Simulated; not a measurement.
Crystal: TiPd.

```
CELL_PARAMETERS angstrom
3.18000 0.00000 0.00000
0.00000 3.18000 0.00000
0.00000 0.00000 3.18000
ATOMIC_POSITIONS crystal
Pd 0.00000 0.00000 0.00000
Ti 0.50000 0.50000 0.50000
```

A run of the program on this cell left the log below. Logs are shortened: lines on timing, memory, paths and dates and some standing lists are left out, and cuts for length are marked.

```text
Warning: RAYON_NUM_THREADS=1 ignored (pool sized by the plan → 1); use --threads N
LAPW: plane waves up to 8.409 Å⁻¹, error target 1.0e-3 eV per atom; small_component_spin mean_spin; Ti in spheres of 1.302 Å, 12 of its electrons in bands, Dirac shells []; Pd in spheres of 1.369 Å, 28 of its electrons in bands, Dirac shells [] (how accurate: hamiltonian.pseudopotentials.lapw.basis_error, Limitations)
Engine: dft, aarch64-unknown-linux-gnu
Pseudopotentials: kind: all_electron
Pseudopotential: Pd, LAPW, valence charge 28, lapw/all_electron/scalar/gaussian/Pd, Koelling and Harmon's equation, gaussian nucleus
Pseudopotential: Ti, LAPW, valence charge 12, lapw/all_electron/scalar/gaussian/Ti, Koelling and Harmon's equation, gaussian nucleus
Functional definition: PBE
  parameter kappa = 0.804
  parameter beta = 0.06672455060314922
  exchange = pbe_x(kappa = kappa, mu = beta*pi^2/3)
  correlation = pbe_c(beta = beta)
Crystal: 2 atoms, lattice volume = 32.157 Å³
Basis set: ecut = 269.4380993877894 eV, 341 PW (Γ), exchange–correlation at level 2
Bands: 24, of which v1, the nominal top of the filled ones, is band 20 counted from 1 (19 counted from 0)
Symmetry: 48 space group operations
Space group: Pm-3m (ITA 221), of the structure as read, at distance tolerance 3.2e-5 Å
k-points: 20 of 216
Non-local potential: Pd, projectors of the file, none
Non-local potential: Ti, projectors of the file, none
Initial density: superposition of atomic densities (chi_scale 0.1, normalization cell, long waves kept (reshape's long-wave potential 0.00 eV rms))
Initial wavefunctions: plane waves of lowest kinetic energy (no species holds an atomic orbital)
[... 117 lines left out ...]
--- Band table (eV; the first three rows and the last of 20) ---
  k-point 0: bands = ["-307.4871", "-307.4871", "-307.4871", "-307.4787", "-307.4787", "-67.1774", "-39.5216", "-32.8743", "-32.8743", "-32.8743", "-15.6852", "-15.6852", "-15.6852", "10.6575", "12.8433", "12.8433", "14.9271", "14.9271", "14.9271", "18.4132", "18.4132", "20.0867", "20.0867", "20.0867"]
  k-point 1: bands = ["-307.4871", "-307.4871", "-307.4871", "-307.4787", "-307.4787", "-67.1768", "-39.5188", "-32.8839", "-32.8732", "-32.8732", "-15.7257", "-15.6833", "-15.6833", "11.1469", "13.0212", "13.1198", "14.8462", "14.8462", "15.0142", "18.1325", "18.4955", "19.5235", "19.5235", "19.9468"]
  k-point 2: bands = ["-307.4871", "-307.4871", "-307.4871", "-307.4787", "-307.4787", "-67.1757", "-39.5132", "-32.9031", "-32.8712", "-32.8712", "-15.8060", "-15.6795", "-15.6795", "12.3624", "13.4451", "13.8034", "14.6928", "14.6928", "15.2031", "17.5028", "18.2618", "18.6871", "18.6871", "19.6533"]
  k-point 19: bands = ["-307.4871", "-307.4871", "-307.4871", "-307.4787", "-307.4787", "-67.1705", "-39.4813", "-32.9091", "-32.9091", "-32.9091", "-15.8119", "-15.8119", "-15.8119", "13.5832", "13.5832", "13.5832", "16.0327", "16.0327", "16.3011", "16.3011", "16.3011", "20.2956", "20.2956", "24.7177"]
--- Elastic constants: 2 strain directions × 2 members + reference (group order 48) ---
  dense FFT box of the reference and of every strained cell: 18×18×18
  strains applied: 11, 23; error gains: componentwise 1.00 (the most a stress slope's error grows in a printed constant), spectral 1.73 (1 for all six strains in a standard setting)
  C = ∂σ_k/∂η_j (tension-positive GPa; Voigt order 11 22 33 23 13 12):
       104.435    168.925    168.925     -0.000     -0.000     -0.000
       168.925    104.435    168.925     -0.000     -0.000     -0.000
       168.925    168.925    104.435     -0.000     -0.000     -0.000
        -0.000      0.000      0.000     50.336     -0.000     -0.000
        -0.000     -0.000      0.000      0.000     50.336     -0.000
        -0.000      0.000     -0.000      0.000      0.000     50.336
  reference stress σ⁰ (GPa):      0.906      0.906      0.906      0.000      0.000      0.000
  no Pulay correction (none for the plane-wave cutoff is built on LAPW): the batch's stresses and constants are at fixed plane waves
  C* (energy form; C + prestress term) asymmetry max|C*_kj − C*_jk| = 5.684e-14 GPa — a small one proves nothing (zero by symmetry where the batch's group is 432, −43m or m−3m); a large one is finite-difference/SCF noise where every solve meets its electron count
  moduli (Voigt/Reuss/Hill, GPa): K = 147.43/147.43/147.43   G = 17.30/-2062.10/-1022.40   E = 2338.46   ν = -2.144
  mechanically stable: NO (min eigenvalue of sym C = -64.49 GPa)
  where every solve meets its electron count the energy-path curvature estimates C_jj along a normal strain and C_jj − ¼(σ⁰_aa + σ⁰_bb) along a shear (ab), closely only under elastic.basis: deformed
  strain η (Voigt 11):  stress-route row diagonal C_11 = 104.43 GPa, energy-path curvature d²(F+E_count)/dδ²/Ω₀ = 104.40 GPa
         δ    σ_11 (GPa)             F (eV)   n_scf  n_hpsi   n_pw
    -2.000e-3       0.6920     -160540.9577316      11   40368    341   relax 0 steps, max|allowed force component| 3.06e-30 eV/Å
     2.000e-3       1.1097     -160540.9570055      12   43148    341   relax 0 steps, max|allowed force component| 3.94e-31 eV/Å
  strain η (Voigt 23):  stress-route row diagonal C_44 = 50.34 GPa, energy-path curvature d²(F+E_count)/dδ²/Ω₀ = 49.88 GPa
         δ    σ_23 (GPa)             F (eV)   n_scf  n_hpsi   n_pw
    -2.000e-3      -0.1007     -160540.9573904      10   48958    341   relax 0 steps, max|allowed force component| 0.00e0 eV/Å
     2.000e-3       0.1007     -160540.9573904      10   48969    341   relax 0 steps, max|allowed force component| 3.94e-31 eV/Å
```

Write the input and the command behind it.

Elastic constants with PBE, no spin polarisation. The files as run (others can give the same):

input.yaml
```yaml
crystal:
  lattice:
    - [3.18, 0.0, 0.0]
    - [0.0, 3.18, 0.0]
    - [0.0, 0.0, 3.18]
  atoms:
    - { symbol: Pd, position: [0.0, 0.0, 0.0] }
    - { symbol: Ti, position: [0.5, 0.5, 0.5] }
kpoints:
  mp_grid: { grid: [6, 6, 6] }
scf:
  occupations: { method: fermi_dirac, width: 0.05 }
hamiltonian:
  xc: pbe
  pseudopotentials: { kind: all_electron, lapw: { basis_error: 0.001 } }
output:
  forces: true
  stress: true
elastic:
  mode: relaxed_ion
  stencil: two_point
```

Potentials or basis: all-electron LAPW, scalar-relativistic.
Command:
```console
$ dft run input.yaml --threads 1 --pin off --max-ram 3072MiB --backend cpu --events-out ev --progress --plain --runs-dir out
```

Caveat: the k mesh is thin for a metal, which can move the energy by tens of meV per atom; a metal's response needs a denser mesh; the elastic tensor has a negative eigenvalue, so either the cell is unstable as it stands or the mesh is too thin.

The PBE elastic-constant run behind this (2 atoms in its input) needed 63 s on one thread of Arm Neoverse V1, with a peak memory of 0.37 GiB. The host was shared with other jobs. The program was a development build.
